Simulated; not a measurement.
A calculation with the unnamed code. Plane-wave DFT: an element X is put into a periodic supercell of the crystal below and the atoms relax. X is one of the candidates, and is told by the neutral defect's formation energy over the elements (uncorrected), its moments where the run had spin, and its relaxed neighbours, eight at most.

```
cell
1.0
    -2.1773    2.1773    8.0735
     2.1773   -2.1773    8.0735
     2.1773    2.1773   -8.0735
La Sc Si
2 2 2
Direct
  0.3233 0.3233 0.0000
  0.6767 0.6767 0.0000
  0.5000 0.0000 0.5000
  0.0000 0.5000 0.5000
  0.1175 0.1175 0.0000
  0.8825 0.8825 0.0000
```

- host atoms in supercell: 30
- functional: r2SCAN
- wave cutoff: 500 eV
- k mesh: 3, 3, 3
- k shift: 0, 0, 0 mesh steps
- gaussian smearing: 0.05 eV
- start displacement: 0.05 angstrom
- electrons started on: no chosen atoms
- candidate elements: H, F, Na, Cu, Sr, Y
- found formation energy: -5.373 eV
- found largest move from host sites: 0.658 angstrom

```json
{"supercell vector": "A", "supercell times a (host cell vectors)": "2", "supercell times b (host cell vectors)": "-1", "supercell times c (host cell vectors)": "1"}
{"supercell vector": "B", "supercell times a (host cell vectors)": "-1", "supercell times b (host cell vectors)": "-2", "supercell times c (host cell vectors)": "-3"}
{"supercell vector": "C", "supercell times a (host cell vectors)": "0", "supercell times b (host cell vectors)": "2", "supercell times c (host cell vectors)": "1"}
```

| change element | change kind | change place a (host cell vectors) | change place b (host cell vectors) | change place c (host cell vectors) |
| --- | --- | --- | --- | --- |
| X | interstitial | 0.1667 | 0.7778 | 0.3889 |

| found neighbour element | found neighbour distance (angstrom) |
| --- | --- |
| La | 2.466 |
| La | 2.466 |
| La | 2.466 |
| La | 2.466 |

Question: Which element is X?

Answer: F.

Caveats: one random start near the defect, so other minima are possible; the supercell is small.

Wall times: r2SCAN single point (30 atoms), 9.1 s; r2SCAN cell relaxation (6 atoms), 23 s; r2SCAN relaxation (31 atoms), 3.2 min. They ran on 8 threads of AMD EPYC 9R45 (Zen 5). Launch command: `dft run input.yaml --threads 8 --pin off --max-ram 14336MiB --backend cpu --events-out ev --progress --plain --runs-dir out`. This isn't a like-for-like benchmark. The machines were shared with other jobs. The program was a development build.
